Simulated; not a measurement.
# Ca2AsI: computed DOS

```cif
data_structure
_symmetry_space_group_name_H-M 'R-3m:H'
_symmetry_Int_Tables_number 166
_cell_length_a 4.3970
_cell_length_b 4.3970
_cell_length_c 22.2900
_cell_angle_alpha 90.000
_cell_angle_beta 90.000
_cell_angle_gamma 120.000
_cell_volume 373.21
loop_
_atom_site_label
_atom_site_type_symbol
_atom_site_symmetry_multiplicity
_atom_site_Wyckoff_symbol
_atom_site_fract_x
_atom_site_fract_y
_atom_site_fract_z
_atom_site_occupancy
Ca1 Ca 6 c 0.33333 0.66667 0.89797 1
As1 As 3 b 0.66667 0.33333 0.83333 1
I1 I 3 a 0.00000 0.00000 0.00000 1
```

The runs use the primitive cell with vectors (2.198, 1.269, 7.430), (-2.198, 1.269, 7.430), (0.000, -2.539, 7.430) Å, to which the k mesh refers.

It takes space group R-3m (No. 166, trigonal). Conventional cell: a = 4.397 Å, b = 4.397 Å, c = 22.290 Å, α = 90.00°, β = 90.00°, γ = 120.00°. Ca (site symmetry 3m) is surrounded by 3 As at 2.92 Å. As (site symmetry -3m) has 6 Ca at 2.92 Å as nearest neighbours. I (site symmetry -3m) has 6 Ca at 3.41 Å as nearest neighbours.

The cell is COD entry 1538039, as deposited and not checked against the literature; nothing was relaxed.

Spin–orbit coupling is left out, though it moves levels of the heavy atoms by tenths of an eV or more.

All numbers below come from an electronic-structure code, DFT, PBE, all-electron LAPW, scalar-relativistic.

The runs use a Γ-centred 7×7×7 k mesh, Fermi–Dirac smearing of 0.03 eV, basis error target 1 meV/atom, no spin polarisation.

States per eV and cell, averaged over 0.4 eV, from -9.0 to 3.2 eV, with energies (bin centres) from the valence-band top; empty bins are left out. The partial columns, the largest 3 alone, are projections on Löwdin-orthogonalised atomic shells (those that the program's projection atoms carry: the occupied ones and, for some elements, an empty d or f shell; other empty shells have no column), summed over atoms of an element. Weights on diffuse s and p shells depend on that basis and aren't pure angular character.

```tsv
E (eV)	total	I 5p	As 4p	As 4s
-8.9	1.66	0.00	0.00	1.28
-8.5	3.34	0.00	0.00	3.04
-4.5	0.16	0.14	0.00	0.00
-4.1	3.35	2.91	0.08	0.02
-3.7	5.13	4.47	0.18	0.05
-3.3	2.11	1.98	0.03	0.01
-2.9	3.01	2.90	0.02	0.00
-2.5	1.23	1.20	0.01	0.00
-2.1	0.01	0.00	0.01	0.00
-1.7	2.00	0.12	1.46	0.01
-1.3	2.39	0.16	1.74	0.03
-0.9	2.01	0.08	1.59	0.01
-0.5	6.81	0.24	5.73	0.01
-0.1	1.78	0.02	1.54	0.00
1.5	0.03	0.00	0.00	0.00
1.9	0.74	0.00	0.01	0.00
2.3	2.37	0.01	0.03	0.01
2.7	2.50	0.01	0.03	0.02
3.1	4.65	0.02	0.09	0.05
```

(1) Which of the resolved shells contributes most in the top eV of the valence band?

Results:

(1) As 4p, with 84 % of all states there; I 5p follows with 3 %.

Run time: the run behind this (4 atoms in its input) took 82 s of wall time on one thread (processor not recorded). The command was `dft run input.yaml --threads 1 --pin off --max-ram 3072MiB --backend cpu --events-out ev --progress --plain --runs-dir out`. The program was a development build.
